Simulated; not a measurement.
## NiO2: the effect of functional

NiO2:

```
CELL_PARAMETERS angstrom
1.40213 0.80952 6.97429
-1.40213 0.80952 6.97429
0.00000 -1.61904 6.97429
ATOMIC_POSITIONS crystal
Ni 0.00000 0.00000 0.00000
O 0.37879 0.37879 0.37879
O 0.62121 0.62121 0.62121
```

The cell comes from a database or a generator and needn't be the stable form of this composition.

Alike in all runs:

| Property | Result |
| --- | --- |
| Program | unnamed code |
| Task | band structure |
| Potentials or basis | all-electron LAPW, scalar-relativistic |
| Basis error allowed | 0.002 eV/atom |
| k mesh | 11 × 11 × 11 |
| Occupations | fermi-dirac, width 0.05 eV |
| Spin | collinear spin, ferromagnetic start |
| Starting moments | [1.0, 0.0, 0.0] μB |

```csv
functional,cutoff,gap on the mesh (eV),pressure (GPa),largest force (eV/Å)
LDA,438 eV (chosen from the basis error),1.21,-7.7,0.96
PBEsol,439 eV (chosen from the basis error),?,?,?
r2SCAN,439 eV (chosen from the basis error),1.78,-4.2,0.45
```

**Question.** What does the run with functional PBEsol give?

**Answer.** gap on the mesh 1.26 eV; pressure -3.8 GPa; largest force 0.50 eV/Å.

Caveats: the starting moments weren't kept.

A k mesh can miss the band edges.

Runs at the PBE level aren't shown here.

Wall-clock times with 3 atoms in the input: LDA band structure, 2.5 min; PBEsol band structure, 2.6 min; r2SCAN band structure, 4.3 min. They ran on 4 threads of Intel Xeon at 2.5 GHz (Skylake/Cascade Lake). Each time covers all that its run computed. The hosts were shared, and the program was a development build.
